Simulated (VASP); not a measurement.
# SiP2 under changes of volume

One of the cells (15.585 Å³/atom); the others are scaled copies at fixed shape and fractional positions:

```
P Si
1.0
     5.71862    0.00000    0.00000
     0.00000    5.71862    0.00000
     0.00000    0.00000    5.71862
P Si
8 4
Cartesian
  2.2330 0.6264 5.0923
  0.6264 5.0923 2.2330
  5.0923 2.2330 0.6264
  3.4857 3.4857 3.4857
  3.4857 5.0923 0.6264
  5.0923 0.6264 3.4857
  0.6264 3.4857 5.0923
  2.2330 2.2330 2.2330
  0.0000 2.8593 2.8593
  2.8593 2.8593 0.0000
  2.8593 0.0000 2.8593
  0.0000 0.0000 0.0000
```

```yaml
Program: VASP 6.6.1
Functional: PBE
Potentials_or_basis: VASP PAW PBE potentials, release 64 (P, Si)
Cutoff: 520 eV
k_mesh: 5 × 5 × 5
Occupations: fermi-dirac, width 0.05 eV
Spin: no spin polarisation
```

```tsv
volume (Å³/atom)	energy over the lowest point (meV/atom)	pressure (GPa)	largest force (eV/Å)
14.362	51.12	13.0	0.323
14.668	29.57	9.6	0.204
14.973	14.30	6.5	0.095
15.585	0.05	1.2	0.100
15.890	0.00	-1.1	0.186
16.196	?	?	?
```

Question: What does the run at 16.196 Å³/atom give?

Answer: Energy over the lowest point 4.02 meV/atom; pressure -3.1 GPa; largest force 0.266 eV/Å.

Worked out: A Birch-Murnaghan fit of order 3 (a polynomial in V^(-2/3)) to the other rows has its minimum at 15.74 Å³/atom with B0 = V·E''(V) = 116 GPa and B' = 4.4 at fixed shape and positions, which overstates the stiffness. It gives 4.06 meV/atom at 16.196 Å³/atom, against the run's 4.02, and -dE/dV = -3.1 GPa, against -3.1.

Energies are extrapolated to zero smearing.

Run times: 6 timed runs behind this (PBE equation of state; inputs of 12 atoms) took 37 to 58 s of wall time each (median 42 s), on one MPI rank of Intel Xeon 6975P-C (Granite Rapids). Launch command: `mpirun -np 1 vasp_std > vasp.out`. The hosts were shared, so the times are rough.
